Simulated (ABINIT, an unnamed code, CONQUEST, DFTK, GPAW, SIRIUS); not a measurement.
**RbAu: programs and potentials compared**

```
Au Rb
1.0
     4.09800    0.00000    0.00000
     0.00000    4.09800    0.00000
     0.00000    0.00000    4.09800
Au Rb
1 1
Direct
  0.00000 0.00000 0.00000
  0.50000 0.50000 0.50000
```

Alike in all runs: task single point; functional PBEsol; k mesh 7 × 7 × 7; occupations fermi-dirac, width 0.05 eV; no spin polarisation; no spin-orbit coupling. Pressure is positive in compression and, in plane waves, holds the error of the finite cutoff.

| program and potentials | plane-wave cutoff (eV) | notes | pressure (GPa) |
| --- | --- | --- | --- |
| ABINIT, PseudoDojo NC SR PBEsol v0.4.1 standard | 1034 | 14 valence electrons an atom on average | -0.81 |
| unnamed code, all-electron LAPW, scalar-relativistic | - | - | -0.79 |
| CONQUEST, PseudoDojo NC PBEsol, DZP, grid cutoff 120 Ha | - | atomic basis; 14 valence electrons an atom on average | -0.63 |
| DFTK, PseudoDojo SR PBEsol 0.4.1 standard (PBEsol) | 1034 | 14 valence electrons an atom on average | -0.81 |
| SIRIUS, PseudoDojo 0.4.1 PBEsol standard (scalar relativistic) | 1054 | 14 valence electrons an atom on average | ? |
| GPAW, PAW data sets generated for this functional | 600 | 10 valence electrons an atom on average | -0.73 |

Task: Estimate from the other rows what the run with SIRIUS, PseudoDojo 0.4.1 PBEsol standard (scalar relativistic) gave.

Result: Pressure -0.80 GPa. The other rows, which needn't bracket it: pressure -0.81 to -0.63.

Timing: PBEsol single point in the unnamed code, 6.2 s on one thread. The hosts were shared with other jobs. The unnamed code was a development build.
